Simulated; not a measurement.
Crystal: Mn3Si.

```
Mn Si
1.0
     0.00000    2.86100    2.86100
     2.86100    0.00000    2.86100
     2.86100    2.86100    0.00000
Mn Si
3 1
Direct
  0.75000 0.75000 0.75000
  0.25000 0.25000 0.25000
  0.50000 0.50000 0.50000
  0.00000 0.00000 0.00000
```

Below is the output of the program for this cell. Logs are shortened: lines on timing, memory, paths and dates and some standing lists are left out, and cuts for length are marked.

```text
Warning: RAYON_NUM_THREADS=4 ignored (pool sized by the plan → 4); use --threads N
Mn: projections on atomic orbitals take those of the free atom 1s2 2s2 2p6 3s2 3p6 3d5 4s2, of charge +0.00 (hamiltonian.pseudopotentials.projection_atoms)
Si: projections on atomic orbitals take those of the free atom 1s2 2s2 2p6 3s2 3p2, of charge +0.00 (hamiltonian.pseudopotentials.projection_atoms)
LAPW: plane waves up to 8.949 Å⁻¹, error target 1.0e-3 eV per atom; small_component_spin mean_spin; Si in spheres of 1.239 Å, 12 of its electrons in bands, Dirac shells []; Mn in spheres of 1.239 Å, 15 of its electrons in bands, Dirac shells [] (how accurate: hamiltonian.pseudopotentials.lapw.basis_error, Limitations)
Engine: dft, x86_64-unknown-linux-gnu
Pseudopotentials: kind: all_electron
Pseudopotential: Mn, LAPW, valence charge 15, lapw/all_electron/scalar/gaussian/Mn, Koelling and Harmon's equation, gaussian nucleus
Pseudopotential: Si, LAPW, valence charge 12, lapw/all_electron/scalar/gaussian/Si, Koelling and Harmon's equation, gaussian nucleus
Functional definition: PBE
  parameter kappa = 0.804
  parameter beta = 0.06672455060314922
  exchange = pbe_x(kappa = kappa, mu = beta*pi^2/3)
  correlation = pbe_c(beta = beta)
Crystal: 4 atoms, lattice volume = 46.836 Å³
Basis set: ecut = 305.13298015479546 eV, 537 PW (Γ), exchange–correlation at level 2
Bands: 42, of which v1, the nominal top of the filled ones, is band 29 counted from 1 (28 counted from 0)
Symmetry: 48 space group operations
[... 45 lines left out ...]
Entropy (-TS):   -0.017859 eV (-4.465 meV/atom)
Fermi energy:    18.018803 eV
--- Per-component energies (eV) ---
  E_band       = -1189.056245
  E_kinetic    = 103692.887596
  E_xc         = -4841.085548
  E_electrostatic = -201329.731144  (all electrons and nuclei)
  E_smearing   = -0.017859  (= −TS)
  E_closure    = 0.000000  (closes the sum)
  E_atoms      = -102443.065844  (free atoms, spherical and without spin; not in F)
  Σ components = -102477.946954   (vs F -102477.946954, Δ=0.00e0)
  Basis errors (estimates in eV, not in F): energy 1.9e-4 per atom: plane waves 1.8e-4 (9.2e-5 summed), levels above the bands 2.3e-98, relativity 7.8e-9, radial functions 1.5e-5, core shells 1.9e-8; eigenvalues (radial functions only) 8.8e-7; not estimated: angular momenta, meshes, grids; target (lapw.basis_error) 1.0e-3; muffin-tin radii Si 1.239 Å, Mn 1.239 Å
--- Forces (eV/Å), atoms counted from 1 ---
  atom   1  Mn     0.00000000    -0.00000000     0.00000000
  atom   2  Mn    -0.00000000    -0.00000000     0.00000000
  atom   3  Mn     0.00000000     0.00000000    -0.00000000
  atom   4  Si    -0.00000000     0.00000000    -0.00000000
  max |Σ_I F_I| component: 3.01e-17 eV/Å
--- Stress (GPa, compression-positive) ---
       -8.121017       0.000000       0.000000
        0.000000      -8.121017       0.000000
        0.000000       0.000000      -8.121017
  P = ⅓ Tr σ = -8.1210 GPa (-81.210 kbar)
--- Band table (eV; the first three rows and the last of 58) ---
  k-point 0 ↑: bands = ["-115.9490", "-71.9949", "-71.9949", "-71.9949", "-62.5030", "-60.5170", "-60.4929", "-31.2616", "-31.2616", "-31.2616", "-29.3354", "-29.3354", "-29.3354", "-29.2408", "-29.2408", "-29.2408", "6.9426", "14.0992", "14.0992", "14.4007", "14.4007", "14.4007", "15.4217", "15.4217", "15.4217", "17.8559", "17.8559", "18.8067", "18.8067", "18.8067", "19.2646", "19.2646", "21.4050", "22.7311", "22.7311", "22.7311", "23.9529", "23.9529", "23.9529", "27.4094", "27.4094", "27.4094"]
  k-point 1 ↑: bands = ["-115.9490", "-71.9949", "-71.9949", "-71.9949", "-62.5028", "-60.5163", "-60.4939", "-31.2624", "-31.2624", "-31.2617", "-29.3316", "-29.3316", "-29.3296", "-29.2475", "-29.2440", "-29.2440", "7.1496", "13.8880", "13.8880", "14.0996", "14.7841", "14.7841", "15.3479", "15.4139", "15.4139", "17.8235", "17.8235", "18.5438", "18.6180", "18.6180", "19.2391", "19.2391", "21.5156", "22.3987", "22.6530", "22.6530", "23.8130", "24.0066", "24.0066", "27.1004", "27.1004", "27.9799"]
  k-point 2 ↑: bands = ["-115.9490", "-71.9949", "-71.9949", "-71.9949", "-62.5021", "-60.5141", "-60.4968", "-31.2642", "-31.2642", "-31.2618", "-29.3209", "-29.3209", "-29.3157", "-29.2637", "-29.2531", "-29.2531", "7.7369", "13.2663", "13.7301", "13.7301", "15.2126", "15.2877", "15.2877", "15.5266", "15.5266", "17.7306", "17.7306", "18.1670", "18.2407", "18.2407", "19.0581", "19.0581", "20.5115", "22.1762", "22.5361", "22.5361", "23.8205", "23.8205", "24.9115", "27.3457", "27.3457", "28.4809"]
  k-point 28 ↓: bands = ["-115.9328", "-71.9759", "-71.9759", "-71.9759", "-61.4003", "-61.4003", "-59.6087", "-30.2512", "-30.2254", "-30.1838", "-30.1838", "-30.1173", "-30.1173", "-28.4089", "-28.4089", "-28.3956", "9.6443", "12.8533", "12.8533", "14.0891", "15.0004", "15.9795", "15.9795", "16.2958", "16.4753", "16.4753", "16.9916", "17.2044", "18.9957", "18.9957", "19.1414", "19.1414", "19.5459", "19.6367", "19.7326", "24.5648", "25.5497", "26.0796", "26.0796", "30.0738", "30.6836", "30.6836"]
--- Löwdin populations: 4 sites ---
  site symbol       q [e]    m [muB]
     0     Mn     24.6880    -0.9182
     1     Mn     24.6880    -0.9182
     2     Mn     24.4843     2.7852
     3     Si     14.5805     0.0719
  spilling = 0.006283 (of n_electrons = 89.000000)
```

Q: Write the input and the command behind it.

A: Single point with PBE, collinear spin, ferromagnetic start. The files as run (others can give the same):

input.yaml
```yaml
crystal:
  lattice:
    - [0.0, 2.861, 2.861]
    - [2.861, 0.0, 2.861]
    - [2.861, 2.861, 0.0]
  atoms:
    - { symbol: Mn, position: [0.75, 0.75, 0.75], spin: 4.0 }
    - { symbol: Mn, position: [0.25, 0.25, 0.25], spin: 4.0 }
    - { symbol: Mn, position: [0.5, 0.5, 0.5], spin: 4.0 }
    - { symbol: Si, position: [0.0, 0.0, 0.0] }
kpoints:
  mp_grid: { grid: [8, 8, 8] }
scf:
  occupations: { method: fermi_dirac, width: 0.05 }
hamiltonian:
  xc: pbe
  pseudopotentials: { kind: all_electron, lapw: { basis_error: 0.001 } }
magnetization:
  spin_polarized: true
output:
  forces: true
  stress: true
  eigenvalues: true
  populations: true
```

Potentials or basis: all-electron LAPW, scalar-relativistic.
Run with:
```bash
$ dft run input.yaml --threads 4 --pin off --max-ram 12288MiB --backend cpu --events-out ev --progress --plain --runs-dir out
```

Caveat: the starting moments weren't kept.

A run of the PBE single point behind this (4 atoms in its input) took 15 s on 4 threads of Intel Xeon Platinum 8488C (Sapphire Rapids), with a peak memory of 0.73 GiB. The host was shared, so the time is rough. The program was a development build.
